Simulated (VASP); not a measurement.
# ZnAg (Pm-3m) in VASP: notebook, part 2 of 2

VASP 6.6.1. The steps go on from the part before.

## (4) Single point, PBEsol (strained and moved within a subgroup)

The input, INCAR:

```
ALGO     = Fast           # electronic algorithm
EDIFF    = 1E-7           # SCF threshold, eV
ENCUT    = 520            # plane-wave cutoff, eV
GGA      = PS             # functional
ISIF     = 2              # what is computed and relaxed
ISMEAR   = 0              # smearing method
LASPH    = T              # aspherical terms in the spheres
LCHARG   = F              # write CHGCAR
LREAL    = F              # projectors in reciprocal space
LWAVE    = F              # write WAVECAR
NBANDS   = 18             # bands
NELM     = 100            # most SCF steps
PREC     = Accurate       # precision mode
SIGMA    = 0.1            # smearing width, eV
```

The input, KPOINTS:

```
k-points
0
Gamma
  12 12 12
```

The input, POSCAR:

```
ZnAg
1.0
    3.2963157600      0.0631200000      0.0631200000
    0.0631200000      3.2963157600     -0.0631200000
    0.0631200000     -0.0631200000      3.2963157600
Zn Ag
1 1
Direct
    0.5000000000      0.5000000000      0.5000000000
    0.0000000000      0.0000000000      0.0000000000
```

Potentials or basis: VASP PAW PBE potentials, release 64 (Zn, Ag).

The run is started by

```sh
$ cat potpaw_PBE.64/Zn/POTCAR potpaw_PBE.64/Ag/POTCAR > POTCAR
$ mpirun -np 1 vasp_std > vasp.out
```

OUTCAR:

```text
EDIFF = 1E-7
   ENCUT = 520
   GGA = PS
   ISIF = 2
   ISMEAR = 0
   LASPH = T
   LREAL = F
   NELM = 100
   PREC = Accurate

 ion  position               nearest neighbor table
   1  0.500  0.500  0.500-   2 2.75   2 2.75   2 2.89   2 2.89   2 2.89   2 2.89   2 2.89   2 2.89

   2  0.000  0.000  0.000-   1 2.75   1 2.75   1 2.89   1 2.89   1 2.89   1 2.89   1 2.89   1 2.89

  LATTYP: Found a trigonal (rhomboedric) cell.
 ALAT       =     3.2975242013
 COS(alpha) =    -0.0379028354

[... 697 lines left out ...]

  FORCE on cell =-STRESS in cart. coord.  units (eV):
  Direction    XX          YY          ZZ          XY          YZ          ZX
  --------------------------------------------------------------------------------------
  -------------------------------------------------------------------------------------
  Total       -2.6061879     -2.6061879     -2.6061879     -0.2948805      0.2948805     -0.2948805
  in kB     -116.7115910   -116.7115910   -116.7115910    -13.2054831     13.2054831    -13.2054831
  external PRESSURE =    -116.7115910 kB  Pullay stress =       0.0000000 kB

 VOLUME and BASIS-vectors are now :
 -----------------------------------------------------------------------------
  energy-cutoff  :      520.00
  volume of cell :       35.78
      direct lattice vectors                 reciprocal lattice vectors
     3.296315760  0.063120000  0.063120000     0.303595981 -0.005926947 -0.005926947
     0.063120000  3.296315760 -0.063120000    -0.005926947  0.303595981  0.005926947
     0.063120000 -0.063120000  3.296315760    -0.005926947  0.005926947  0.303595981

 POSITION                                       TOTAL-FORCE (eV/Angst)
 -----------------------------------------------------------------------------------
      1.71128      1.64816      1.64816        -0.000000      0.000000     -0.000000
      0.00000      0.00000      0.00000         0.000000     -0.000000      0.000000
 -----------------------------------------------------------------------------------
    total drift:                                0.000000      0.000000      0.000000

  FREE ENERGIE OF THE ION-ELECTRON SYSTEM (eV)
  ---------------------------------------------------
  free  energy   TOTEN  =        -4.7627424038 eV

  energy  without entropy=       -4.7600460367  energy(sigma->0) =       -4.76139422
```

OSZICAR:

```text
N       E                     dE             d eps       ncg     rms          rms(c)
DAV:   1     0.126203797193E+03    0.12620E+03   -0.11231E+04  6908   0.158E+03
DAV:   2    -0.477516305347E+00   -0.12668E+03   -0.12110E+03  6882   0.302E+02
DAV:   3    -0.520981298719E+01   -0.47323E+01   -0.47007E+01  7394   0.663E+01
DAV:   4    -0.524729493338E+01   -0.37482E-01   -0.37472E-01  7442   0.529E+00
DAV:   5    -0.524770038012E+01   -0.40545E-03   -0.40544E-03  7228   0.571E-01    0.512E+00
RMM:   6    -0.478756783307E+01    0.46013E+00   -0.14440E+00  6919   0.111E+01    0.342E+00
RMM:   7    -0.477123410242E+01    0.16334E-01   -0.22713E-02  7427   0.158E+00    0.190E+00
RMM:   8    -0.476300881151E+01    0.82253E-02   -0.56530E-03  7496   0.646E-01    0.136E-01
RMM:   9    -0.476274614802E+01    0.26266E-03   -0.12536E-03  8305   0.439E-01    0.746E-02
RMM:  10    -0.476280745189E+01   -0.61304E-04   -0.36475E-04  7760   0.210E-01    0.850E-02
RMM:  11    -0.476274490824E+01    0.62544E-04   -0.15929E-04  7795   0.134E-01    0.244E-02
RMM:  12    -0.476274348013E+01    0.14281E-05   -0.13071E-05  8492   0.303E-02    0.152E-02
RMM:  13    -0.476274255226E+01    0.92787E-06   -0.34478E-06  8022   0.176E-02    0.603E-03
RMM:  14    -0.476274236720E+01    0.18506E-06   -0.15931E-06  7456   0.118E-02    0.241E-03
RMM:  15    -0.476274240384E+01   -0.36648E-07   -0.35914E-07  4992   0.521E-03
   1 F= -.47627424E+01 E0= -.47613942E+01  d E =-.269637E-02
```

It took 1.8 min on 1 thread of Intel Xeon Platinum 8259CL at 2.50GHz (Skylake/Cascade Lake), shared host; peak memory 0.25 GiB.

Results:

* Free energy: -4.7627 eV
* Pressure: -11.7 GPa
* Band gap on the k mesh: none (metal or under the smearing width)

Caveat: the PAW data sets were made with another functional, which shifts forces and pressure a little.

## (5) The runs side by side

| potentials or basis | cell | k mesh | gap on the mesh (eV) | pressure (GPa) |
| --- | --- | --- | --- | --- |
| VASP PAW PBE potentials, release 64 (Zn, Ag) | strained and moved within a subgroup | 14 × 14 × 14 | none | -1.3 |
| VASP PAW PBE potentials, release 64 (Zn, Mo_sv) | Ag replaced by Mo, lengths x 1.020, strained and moved within the space group | 6 × 6 × 6 | none | -27.4 |
| VASP PAW PBE potentials, release 64 (Zn, Ag) | strained and moved within a subgroup | 12 × 12 × 12 | none | -11.7 |

Alike in all rows: task single point; level PBEsol; no spin polarisation; cutoff (eV) 520; smearing gaussian 0.1 eV.

Caveats: the PAW data sets were made with another functional, which shifts forces and pressure a little (some runs); so large a pressure means that the cell lies far from this level's equilibrium, or that cutoff or potentials fall short (some runs); the potentials were made for another functional, which shifts forces and pressure (some runs).

Absolute energies hang on the potentials; compare differences alone.
